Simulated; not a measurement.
The computed numbers are results of r²SCAN, scalar-relativistic (no spin polarisation) in a plane-wave PAW code at 500 eV, 12×12×12 k-mesh, Gaussian smearing of 0.05 eV. The datasets are the program's generated set soft_2.

The calculation on XCl, where X is one element, gave:

| Item | Value |
| --- | --- |
| Space group | F-43m (No. 216) |
| Conventional cell | a = 5.356 Å, b = 5.356 Å, c = 5.356 Å, α = 90.00°, β = 90.00°, γ = 90.00° |
| Volume | 19.21 Å³/atom |
| Band gap | 0.97 eV |
| Smallest direct gap | 0.97 eV |
| Bader charges | X 0.65; Cl -0.65 e |
| Formation energy from the elements (0 K, uncorrected) | -0.55 eV/atom |
| Bulk modulus (Birch–Murnaghan) | 57 GPa |
| Pressure derivative B0′ | 5.1 |
| Shear modulus (Hill) | 9.2 GPa |
| Young's modulus | 26 GPa |
| Poisson's ratio | 0.42 |
| Elastically stable | yes |

Sites: X on 4a, Cl on 4c.

Question: Which element is X?
A. Cu
B. Ga
C. Ni
D. Co

Answer: A. X is Cu, so the compound is CuCl.

The chain of runs began from a cell as deposited in COD, expanded in volume.

Semilocal functionals underestimate band gaps, commonly by a third or more.

Wall time of the runs with 2 atoms in the input, where recorded: r2SCAN single point (6 runs), 1.3 to 7.7 s each; r2SCAN elastic-constant run, 33 s. They ran on 4 threads of Intel Xeon 6975P-C (Granite Rapids). The times give a sense of scale, and aren't a controlled comparison. The hosts were shared, so the times are rough. The program was a development build.
